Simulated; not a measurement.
Runs of the program on SiOs. Symmetry: Pm-3m, No. 221, cubic system. Conventional cell: a = 2.938 Å, b = 2.938 Å, c = 2.938 Å, α = 90.00°, β = 90.00°, γ = 90.00°. Os (site symmetry m-3m) has 8 Si at 2.54 Å as nearest neighbours. Around Si (site symmetry m-3m) lie 8 Os at 2.54 Å. The cell comes from a database or a generator and needn't be the stable form of this composition.

```csv
task,level,cell,points for each segment of the path,gap on the mesh (eV),pressure (GPa),relaxed volume (Å³/atom)
relaxation of cell and atoms,PBEsol,relaxed,-,none,0.0,12.64
band structure,PBE,as given,14,none,(a),-
relaxation of cell and atoms,LDA,relaxed,-,none,0.0,12.44
relaxation of cell and atoms,PBE,relaxed,-,none,0.0,12.95
```

Alike in all rows: potentials or basis built-in PAW; no spin polarisation; k mesh 9 × 9 × 9; cutoff (eV) 420; smearing fermi-dirac 0.05 eV.

Task: Fill in the values left out.

Result: (a) 6.4.

Caveats: the plane-wave basis is chosen anew once the cell has moved, so the energies of steps on either side of that aren't comparable (some runs); the PAW data sets come from PBE, with cores solved anew for the run's functional, which leaves a small shift of forces and pressure (some runs); spin-orbit coupling is left out, which moves the levels of the heavy elements (some runs).

A k mesh can miss the band edges, and the runs leave out spin-orbit coupling on Os.

A gap of «none» marks a metal or a gap under the smearing width.

Wall-clock times with 2 atoms in the input: PBE band structure, 0.97 s; PBEsol cell relaxation, 1.9 s; PBE cell relaxation, 2.2 s; LDA cell relaxation, 2.2 s. They ran on 2 threads of Arm Neoverse V2. Launch command: `dft run input.yaml --threads 2 --pin off --max-ram 5632MiB --backend cpu --events-out ev --progress --plain --runs-dir out`. Each time covers all that its run computed. The hosts were shared, and the program was a development build.
